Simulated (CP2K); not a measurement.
Crystal: TlBiSe2.

```xyz
4
Lattice="7.9778 0.0000 0.0000 6.8284 4.1252 0.0000 6.8284 1.9025 3.6603" Properties=species:S:1:pos:R:3 pbc="T T T"
Bi    0.0000    0.0000    0.0000
Tl   10.8173    3.0139    1.8302
Se    5.6509    1.5744    0.9561
Se   15.9837    4.4533    2.7043
```

The cell comes from a database or a generator and needn't be the stable form of this composition.

Program: CP2K 2026.2. Alike in all runs: task atomic charges; potentials or basis POTENTIAL_UZH Bi GTH-PBE-q5, Tl GTH-PBE-q13, Se GTH-PBE-q6; TZVP-MOLOPT-PBE-GTH basis; no spin polarisation; cell as given; k mesh 7 × 7 × 7; smearing fermi-dirac 0.05 eV.

**Question.** Order these runs on this cell by their band gap on the k mesh, lowest first.
A. level OLYP
B. level AM05
C. level TASK

**Answer.** B (0.14 eV), A (0.38 eV), C (0.95 eV).

Caveats: spin-orbit coupling is left out, which as a rule narrows the gap of such compounds by several tenths of an eV; an odd mesh through Γ misses points on the zone boundary, where band edges often lie; the basis of atomic orbitals isn't converged, which shifts pressures, moduli and gaps.

Runs at the PBE level aren't shown here.

Cost: 3 timed runs behind this (inputs of 4 atoms) took 2.6 to 5.7 min of wall time each, on one thread of Arm Neoverse V2. Launch command: `OMP_NUM_THREADS=1 cp2k.psmp -i tlbise2_charges.inp -o tlbise2_charges.out`. The hosts were shared, so the times are rough.
